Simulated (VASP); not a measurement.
# HgSe (F-43m) in VASP: a series of runs, part 2 of 2

VASP 6.6.1. The steps go on from the part before.

## Step 3: Band structure, revTPSS

File INCAR:

```
ALGO     = Normal         # electronic algorithm
EDIFF    = 1E-7           # SCF threshold, eV
ENCUT    = 520            # plane-wave cutoff, eV
ISIF     = 2              # what is computed and relaxed
ISMEAR   = -1             # smearing method
LASPH    = T              # aspherical terms in the spheres
LCHARG   = F              # write CHGCAR
LMIXTAU  = T            
LREAL    = F              # projectors in reciprocal space
LWAVE    = F              # write WAVECAR
METAGGA  = RTPSS          # meta-GGA
NBANDS   = 16             # bands
NELM     = 100            # most SCF steps
PREC     = Accurate       # precision mode
SIGMA    = 0.05           # smearing width, eV
```

File KPOINTS:

```
k-points
0
Gamma
  8 8 8
```

File POSCAR:

```
HgSe
1.0
    0.0000000000      3.0390000000      3.0390000000
    3.0390000000      0.0000000000      3.0390000000
    3.0390000000      3.0390000000      0.0000000000
Hg Se
1 1
Direct
    0.0000000000      0.0000000000      0.0000000000
    0.7500000000      0.7500000000      0.7500000000
```

File KPOINTS_OPT:

```
path GXWKGLUWLK,UX
15
line-mode
reciprocal
 0.0000000000  0.0000000000  0.0000000000  G
 0.5000000000  0.0000000000  0.5000000000  X

 0.5000000000  0.0000000000  0.5000000000  X
 0.5000000000  0.2500000000  0.7500000000  W

 0.5000000000  0.2500000000  0.7500000000  W
 0.3750000000  0.3750000000  0.7500000000  K

 0.3750000000  0.3750000000  0.7500000000  K
 0.0000000000  0.0000000000  0.0000000000  G

 0.0000000000  0.0000000000  0.0000000000  G
 0.5000000000  0.5000000000  0.5000000000  L

 0.5000000000  0.5000000000  0.5000000000  L
 0.6250000000  0.2500000000  0.6250000000  U

 0.6250000000  0.2500000000  0.6250000000  U
 0.5000000000  0.2500000000  0.7500000000  W

 0.5000000000  0.2500000000  0.7500000000  W
 0.5000000000  0.5000000000  0.5000000000  L

 0.5000000000  0.5000000000  0.5000000000  L
 0.3750000000  0.3750000000  0.7500000000  K

 0.6250000000  0.2500000000  0.6250000000  U
 0.5000000000  0.0000000000  0.5000000000  X
```

Potentials or basis: VASP PAW PBE potentials, release 64 (Hg, Se).

On the command line:

```console
$ cat potpaw_PBE.64/Hg/POTCAR potpaw_PBE.64/Se/POTCAR > POTCAR
$ mpirun -np 1 vasp_std > vasp.out
```

OUTCAR:

```text
EDIFF = 1E-7
   ENCUT = 520
   ISIF = 2
   ISMEAR = -1
   LASPH = T
   LREAL = F
   METAGGA = RTPSS
   NELM = 100
   PREC = Accurate

 ion  position               nearest neighbor table
   1  0.000  0.000  0.000-   2 2.63   2 2.63   2 2.63   2 2.63
   2  0.750  0.750  0.750-   1 2.63   1 2.63   1 2.63   1 2.63

  LATTYP: Found a face centered cubic cell.
 ALAT       =     6.0780000000

  Lattice vectors:

 A1 = (   0.0000000000,   3.0390000000,   3.0390000000)
 A2 = (   3.0390000000,   0.0000000000,   3.0390000000)
 A3 = (   3.0390000000,   3.0390000000,   0.0000000000)

Analysis of symmetry for initial positions (statically):
=====================================================================
 Subroutine PRICEL returns:
 Original cell was already a primitive cell.

 Routine SETGRP: Setting up the symmetry group for a
 face centered cubic supercell.

 Subroutine GETGRP returns: Found 24 space group operations
 (whereof 24 operations were pure point group operations)
 out of a pool of 48 trial point group operations.

The static configuration has the point symmetry T_d .

[... 158 lines left out ...]
  energy without entropy =       45.95640930  energy(sigma->0) =       45.95611001

 E-fermi :   1.7129     XC(G=0):  -9.2998

 val. band max:        1.6582186243   @ k =   0.0000   0.0000   0.0000
 cond. band min:       2.3618940537   @ k =   0.1250   0.0000   0.0000
 fundamental gap:      0.7036754295
 Fermi energy:         1.7129473178

 k-point     1 :       0.0000    0.0000    0.0000
  band No.  band energies     occupation
      1     -11.9578      2.00000
      2      -5.5599      2.00000
      3      -5.5599      2.00000
      4      -5.5599      2.00000
      5      -4.8207      2.00000
      6      -4.8207      2.00000
[... 433 lines left out ...]
      3      -5.2754      2.00000
      4      -4.8703      2.00000
      5      -4.7974      2.00000
      6      -4.4025      2.00000
[... 8 lines left out ...]
     15      13.2452      0.00000
     16      14.1482      0.00000

 [... further k-points ...]

------------------------ aborting loop because EDIFF is reached ----------------------------------------

  FORCE on cell =-STRESS in cart. coord.  units (eV):
  Direction    XX          YY          ZZ          XY          YZ          ZX
  --------------------------------------------------------------------------------------
  -------------------------------------------------------------------------------------
  Total        1.2497136      1.2497136      1.2497136      0.0000000      0.0000000      0.0000000
  in kB       35.6696617     35.6696617     35.6696617      0.0000000      0.0000000      0.0000000
  external PRESSURE =      35.6696617 kB  Pullay stress =       0.0000000 kB

 VOLUME and BASIS-vectors are now :
 -----------------------------------------------------------------------------
  energy-cutoff  :      520.00
  volume of cell :       56.13
      direct lattice vectors                 reciprocal lattice vectors
     0.000000000  3.039000000  3.039000000    -0.164527805  0.164527805  0.164527805
     3.039000000  0.000000000  3.039000000     0.164527805 -0.164527805  0.164527805
     3.039000000  3.039000000  0.000000000     0.164527805  0.164527805 -0.164527805

 POSITION                                       TOTAL-FORCE (eV/Angst)
 -----------------------------------------------------------------------------------
      0.00000      0.00000      0.00000         0.000000      0.000000      0.000000
      4.55850      4.55850      4.55850        -0.000000     -0.000000     -0.000000
 -----------------------------------------------------------------------------------
    total drift:                                0.000000      0.000000      0.000000

  FREE ENERGIE OF THE ION-ELECTRON SYSTEM (eV)
  ---------------------------------------------------
  free  energy   TOTEN  =        45.9558107210 eV

  energy  without entropy=       45.9564092989  energy(sigma->0) =       45.95611001
```

OSZICAR:

```text
N       E                     dE             d eps       ncg     rms          rms(c)
DAV:   1     0.162605310675E+03    0.16261E+03   -0.85266E+03   928   0.102E+03
DAV:   2     0.514869750003E+02   -0.11112E+03   -0.10372E+03  1048   0.243E+02
DAV:   3     0.477584566884E+02   -0.37285E+01   -0.37152E+01  1192   0.458E+01
DAV:   4     0.477443106780E+02   -0.14146E-01   -0.14145E-01  1104   0.283E+00
DAV:   5     0.477442436812E+02   -0.66997E-04   -0.66996E-04  1168   0.180E-01    0.107E+01
DAV:   6     0.461471558139E+02   -0.15971E+01   -0.80157E+00   928   0.351E+01    0.689E+00
DAV:   7     0.459522936648E+02   -0.19486E+00   -0.46322E-01  1112   0.587E+00    0.392E+00
DAV:   8     0.466620795652E+02    0.70979E+00   -0.68108E-01   928   0.949E+00    0.109E+00
DAV:   9     0.460022581228E+02   -0.65982E+00   -0.74904E+02   928   0.249E+04    0.961E-01
DAV:  10     0.459675324630E+02   -0.34726E-01   -0.34738E-01   928   0.674E+00    0.101E+00
[... 47 further cycles ...]
DAV:   6    -0.232777603953E+04   -0.22181E-04     1208
DAV:   7    -0.232777603983E+04   -0.30035E-06     1152
DAV:   8    -0.232777603983E+04   -0.36321E-08      960
       N       E                     dE             ncg
DAV:   1     0.139944058622E+05   -0.29310E+04      160
DAV:   2     0.134336087878E+05   -0.56080E+03      216
DAV:   3     0.134151814568E+05   -0.18427E+02      184
DAV:   4     0.134151194187E+05   -0.62038E-01      232
DAV:   5     0.134151190883E+05   -0.33045E-03      192
DAV:   6     0.134151190850E+05   -0.32837E-05      224
DAV:   7     0.134151190850E+05   -0.42217E-07      184
```

Results:

| Item | Value |
| --- | --- |
| Free energy | 45.9558 eV |
| Pressure | 3.6 GPa |
| Band gap along the path | none (metal or under the smearing width) |

Levels at the corners of the path, in eV from the Fermi level:
```csv
point,band 7,band 8,band 9,band 10,band 11,band 12
Γ,-0.84,-0.05,-0.05,-0.05,5.61,5.61
X,-5.13,-2.40,-2.40,2.82,3.00,8.55
X,-5.13,-2.40,-2.40,2.82,3.00,8.55
W,-5.34,-2.84,-2.52,3.71,5.13,6.24
W,-5.34,-2.84,-2.52,3.71,5.13,6.24
K,-5.30,-3.00,-1.97,2.98,4.52,8.02
K,-5.30,-3.00,-1.97,2.98,4.52,8.02
Γ,-0.84,-0.05,-0.05,-0.05,5.61,5.61
Γ,-0.84,-0.05,-0.05,-0.05,5.61,5.61
L,-5.60,-1.04,-1.04,1.19,6.34,6.34
L,-5.60,-1.04,-1.04,1.19,6.34,6.34
U,-5.30,-3.00,-1.97,2.98,4.52,8.02
U,-5.30,-3.00,-1.97,2.98,4.52,8.02
W,-5.34,-2.84,-2.52,3.71,5.13,6.24
W,-5.34,-2.84,-2.52,3.71,5.13,6.24
L,-5.60,-1.04,-1.04,1.19,6.34,6.34
L,-5.60,-1.04,-1.04,1.19,6.34,6.34
K,-5.30,-3.00,-1.97,2.98,4.52,8.02
U,-5.30,-3.00,-1.97,2.98,4.52,8.02
X,-5.13,-2.40,-2.40,2.82,3.00,8.55
```

Caveat: the PAW data sets were made with another functional, which shifts forces and pressure a little; spin-orbit coupling is left out, which moves the levels of the heavy elements.

## Step 4: Band structure, MS2

File INCAR:

```
SYSTEM = HgSe
PREC = Accurate
ENCUT = 520
EDIFF = 1E-7
ISMEAR = -1
SIGMA = 0.05
LREAL = .FALSE.
LASPH = .TRUE.
NELM = 80
ALGO = Normal
ISIF = 2
LWAVE = .FALSE.
LCHARG = .FALSE.
METAGGA = MS2
LMIXTAU = .TRUE.
```

File KPOINTS:

```
regular mesh
0
G
  8 8 8
  0 0 0
```

POSCAR is that of step 3.

Edit KPOINTS_OPT of step 3 so:

```diff
@@ -1,3 +1,3 @@
 path GXWKGLUWLK,UX
-15
+20
 line-mode
```

On the command line:

```console
$ cat potpaw_PBE.64/Hg/POTCAR potpaw_PBE.64/Se/POTCAR > POTCAR
$ mpirun -np 1 vasp_std > vasp.out
```

The run converged. Its results:

```yaml
Free_energy: 14.3390 eV
Pressure: 2.2 GPa
Band_gap_along_the_path: none (metal or under the smearing width)
```

Levels at the corners of the path, in eV from the Fermi level:
| point | band 5 | band 6 | band 7 | band 8 | band 9 | band 10 | band 11 | band 12 | band 13 |
| --- | --- | --- | --- | --- | --- | --- | --- | --- | --- |
| Γ | -6.47 | -6.47 | -0.81 | -0.05 | -0.05 | -0.05 | 5.57 | 5.57 | 5.57 |
| X | -6.36 | -6.09 | -5.14 | -2.41 | -2.41 | 2.86 | 2.98 | 8.51 | 10.00 |
| X | -6.36 | -6.09 | -5.14 | -2.41 | -2.41 | 2.86 | 2.98 | 8.51 | 10.00 |
| W | -6.52 | -5.84 | -5.36 | -2.86 | -2.52 | 3.76 | 5.12 | 6.21 | 7.45 |
| W | -6.52 | -5.84 | -5.36 | -2.86 | -2.52 | 3.76 | 5.12 | 6.21 | 7.45 |
| K | -6.42 | -5.93 | -5.32 | -3.00 | -1.98 | 3.01 | 4.53 | 7.96 | 8.37 |
| K | -6.42 | -5.93 | -5.32 | -3.00 | -1.98 | 3.01 | 4.53 | 7.96 | 8.37 |
| Γ | -6.47 | -6.47 | -0.81 | -0.05 | -0.05 | -0.05 | 5.57 | 5.57 | 5.57 |
| Γ | -6.47 | -6.47 | -0.81 | -0.05 | -0.05 | -0.05 | 5.57 | 5.57 | 5.57 |
| L | -6.42 | -6.14 | -5.62 | -1.05 | -1.05 | 1.21 | 6.32 | 6.32 | 7.02 |
| L | -6.42 | -6.14 | -5.62 | -1.05 | -1.05 | 1.21 | 6.32 | 6.32 | 7.02 |
| U | -6.42 | -5.93 | -5.32 | -3.00 | -1.98 | 3.01 | 4.53 | 7.96 | 8.37 |
| U | -6.42 | -5.93 | -5.32 | -3.00 | -1.98 | 3.01 | 4.53 | 7.96 | 8.37 |
| W | -6.52 | -5.84 | -5.36 | -2.86 | -2.52 | 3.76 | 5.12 | 6.21 | 7.45 |
| W | -6.52 | -5.84 | -5.36 | -2.86 | -2.52 | 3.76 | 5.12 | 6.21 | 7.45 |
| L | -6.42 | -6.14 | -5.62 | -1.05 | -1.05 | 1.21 | 6.32 | 6.32 | 7.02 |
| L | -6.42 | -6.14 | -5.62 | -1.05 | -1.05 | 1.21 | 6.32 | 6.32 | 7.02 |
| K | -6.42 | -5.93 | -5.32 | -3.00 | -1.98 | 3.01 | 4.53 | 7.96 | 8.37 |
| U | -6.42 | -5.93 | -5.32 | -3.00 | -1.98 | 3.01 | 4.53 | 7.96 | 8.37 |
| X | -6.36 | -6.09 | -5.14 | -2.41 | -2.41 | 2.86 | 2.98 | 8.51 | 10.00 |

Caveat: the PAW data sets were made with another functional, which shifts forces and pressure a little; spin-orbit coupling is left out, which moves the levels of the heavy elements.

## Step 5: Summary

| level | pressure (GPa) |
| --- | --- |
| TPSS | 5.0 |
| revTPSS | 3.6 |
| MS2 | 2.2 |

Alike in all rows: task band structure; potentials or basis VASP PAW PBE potentials, release 64 (Hg, Se); no spin polarisation; cell as given; k mesh 8 × 8 × 8; cutoff (eV) 520; smearing fermi-dirac 0.05 eV.

The pressure there spans 2.2 GPa (MS2) to 5.0 GPa (TPSS); a positive pressure means that this level wants a larger cell, a negative one a smaller.

Caveats: the PAW data sets were made with another functional, which shifts forces and pressure a little; spin-orbit coupling is left out, which moves the levels of the heavy elements.

Total energies depend on the potentials used, so only differences within one code and one set of settings carry meaning.
